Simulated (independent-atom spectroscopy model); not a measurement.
**Photoelectron survey of BaBiClO₂**

Material: BaBiClO₂, density 5.92 g/cm³ (from a DFT-relaxed cell). Simulated survey. Each area is atoms × Dirac-Hartree-Slater cross section × dipole angular factor (unpolarised light) × TPP-2M mean free path, with flat transmission and tabulated elemental binding energies, so there are no chemical shifts. The TPP-2M gap parameter is set to 0, which shortens the paths if the solid is an insulator. Listed are full shells bound by more than 14 eV, with kinetic energy above 150 eV and area above 1 % of the strongest (a doublet is listed only if both partners pass the cuts on binding and kinetic energy, and then whole if its stronger partner passes 1 %); Auger lines and the 2s levels of N, O and F are left out, and shallow levels are bands in real solids.

Conditions: photon energy 1253.6 eV, 60° between source and analyser.

Peaks as binding energy (eV) (assignment, relative intensity): 14.8 (Ba 5p3/2, 2.8), 17.0 (Ba 5p1/2, 1.4), 18.0 (Cl 3s, 1.4), 23.8 (Bi 5d5/2, 11.6), 26.9 (Bi 5d3/2, 8.0), 30.3 (Ba 5s, 1.5), 89.9 (Ba 4d5/2, 24.7), 92.6 (Ba 4d3/2, 17.1), 92.6 (Bi 5p3/2, 8.8), 119.0 (Bi 5p1/2, 3.2), 157.0 (Bi 4f7/2, 100.0), 159.3 (Bi 5s, 3.4), 162.3 (Bi 4f5/2, 77.9), 178.6 (Ba 4p3/2, 16.7), 192.0 (Ba 4p1/2, 7.9), 200.0 (Cl 2p3/2, 11.1), 202.0 (Cl 2p1/2, 5.7), 253.5 (Ba 4s, 6.6), 270.0 (Cl 2s, 10.6), 440.1 (Bi 4d5/2, 62.4), 464.0 (Bi 4d3/2, 40.2), 532.0 (O 1s, 32.0), 678.8 (Bi 4p3/2, 23.0), 780.5 (Ba 3d5/2, 95.6), 795.7 (Ba 3d3/2, 64.0), 805.2 (Bi 4p1/2, 5.5), 939.0 (Bi 4s, 4.7).

Question: How do the shares of the listed intensity compare with the atomic fractions?

Answer: Bi: 53.8 % of the intensity, 20.0 % of the atoms; Ba: 36.8 % of the intensity, 20.0 % of the atoms; O: 4.9 % of the intensity, 40.0 % of the atoms; Cl: 4.4 % of the intensity, 20.0 % of the atoms. Subshell cross sections and mean free paths differ from peak to peak.
